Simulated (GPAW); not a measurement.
Runs of GPAW 26.7.0 on HgS. Symmetry: F-43m, No. 216, cubic system. The conventional cell has a = 5.852 Å, b = 5.852 Å, c = 5.852 Å, α = 90.00°, β = 90.00°, γ = 90.00°. Around Hg (site symmetry -43m) lie 4 S at 2.53 Å. S (site symmetry -43m) is surrounded by 4 Hg at 2.53 Å. Measurements of this composition are mostly on another form, of space group No. 152.

| task | level | potentials or basis | spin | cell | k mesh | cutoff (eV) | smearing | band path | band points | spin axis theta (degrees) | spin axis phi (degrees) | soc after scf | mesh quality | gap on the mesh (eV) | pressure (GPa) | V0 of scaled cells (Å³/atom) | B0 (GPa) |
| --- | --- | --- | --- | --- | --- | --- | --- | --- | --- | --- | --- | --- | --- | --- | --- | --- | --- |
| electron localisation function | r2SCAN | GPAW PAW data sets (gpaw-data 1.2.1), pw | off | as given | 5 × 5 × 5 | 510 | fermi-dirac 0.01 eV | - | - | - | - | - | coarse | none | 3.3 | - | - |
| equation of state | LDA | the program's PAW data sets (release 1.2.1) made for this functional, pw | off | as given | 6 × 6 × 6 | 600 | fermi-dirac 0.05 eV | - | - | - | - | - | not flagged | - | - | 24.75 | 66 |
| band structure | PBEint | PAW data sets generated in the run's folder for this functional, pw | SOC, no magnetisation | as given | 6 × 6 × 6 | 600 | fermi-dirac 0.05 eV | GXWKGLUWLK,UX | 100 | 54.7 | 45 | second variation | not flagged | (b) | 2.5 | - | - |
| band structure | PW91 | PAW data sets generated in the run's folder for this functional, pw | SOC, no magnetisation | as given | 6 × 6 × 6 | 600 | fermi-dirac 0.05 eV | GXWKGLUWLK,UX | 60 | 90 | 45 | second variation | not flagged | 0.12 | 4.7 | - | - |
| equation of state | PBE+D3(BJ) | GPAW PAW data sets (gpaw-data 1.2.1), pw | off | as given | 6 × 6 × 6 | 600 | fermi-dirac 0.05 eV | - | - | - | - | - | not flagged | - | - | (a) | 56 |
| single point | LDA | the program's PAW data sets (release 1.2.1) made for this functional, pw | off | the cell as VASP's run set it | 8 × 8 × 8 | 600 | gaussian 0.05 eV | - | - | - | - | - | not flagged | none | -0.9 | - | - |

Q: Estimate the missing entries.

A: (a) 26.11; (b) 0.13.

Caveats: some runs use coarse meshes; spin-orbit coupling was added after a scalar SCF, so levels and gaps hold it while energy, forces, pressure and moments don't (some runs); this program's spin-orbit splittings come out too wide for heavy elements (some runs); the cutoff is short for stress and forces, so pressures can be off by a GPa or more (some runs); the PAW data sets were made with another functional, which shifts forces and pressure a little (some runs); the mesh misses the band edges, which the band path finds closer together (some runs).

A k mesh can miss the band edges, and rows without SOC leave out spin-orbit coupling on Hg.

A gap of «none» marks a metal or a gap under the smearing width.

Run times: 6 timed runs behind this (inputs of 2 atoms) took 17 to 74 s of wall time each (median 54 s), on one thread of Arm Neoverse V1 or Arm Neoverse V2. Among them: LDA single point, 19 s; PW91 band structure, 45 s; PBEint band structure, 63 s; LDA equation of state, 69 s; PBE+D3(BJ) equation of state, 74 s. This isn't a like-for-like benchmark. The hosts were shared with other jobs.
